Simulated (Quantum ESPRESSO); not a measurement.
# TiNb under changes of volume

One of the cells (17.673 Å³/atom); the others are scaled copies at fixed shape and fractional positions:

```
Nb Ti
1.0
     1.64100   -2.31805    0.00000
     1.64100    2.31805    0.00000
     0.00000    0.00000    4.64595
Nb Ti
1 1
Direct
  0.00000 0.00000 0.00000
  0.50000 0.50000 0.50000
```

The cell comes from a database or a generator and needn't be the stable form of this composition.

- Program: Quantum ESPRESSO 7.5
- Functional: PBEsol
- Potentials or basis: GBRV 1.5 PBEsol
- Cutoff: 612 eV
- Density cutoff: 4898 eV
- k mesh: 10 × 10 × 6
- Occupations: fermi-dirac, width 0.05 eV
- Spin: no spin polarisation

```tsv
volume (Å³/atom)	energy over the lowest point (meV/atom)	pressure (GPa)
16.612	2.11	2.5
16.966	0.00	-0.6
17.319	4.47	-3.5
17.673	14.93	-6.1
18.026	?	?
18.380	51.81	-10.6
18.733	77.29	-12.6
```

What does the run at 18.026 Å³/atom give?

Energy over the lowest point 30.86 meV/atom; pressure -8.5 GPa.

Worked out: A Birch-Murnaghan fit of order 3 (a polynomial in V^(-2/3)) to the other rows has its minimum at 16.90 Å³/atom with B0 = V·E''(V) = 145 GPa and B' = 3.3 at fixed shape and positions, which overstates the stiffness. It gives 30.84 meV/atom at 18.026 Å³/atom, against the run's 30.86, and -dE/dV = -8.4 GPa, against -8.5.

Energies are extrapolated to zero smearing.

Cost: 7 timed runs behind this (PBEsol single point; inputs of 2 atoms) took 28 to 34 s of wall time each (median 31 s), on 2 MPI ranks of Arm Neoverse V2. Launch command: `OMP_NUM_THREADS=1 mpirun -n 2 pw.x -nk 2 -in pw.in > pw.out`. The hosts were shared with other jobs.
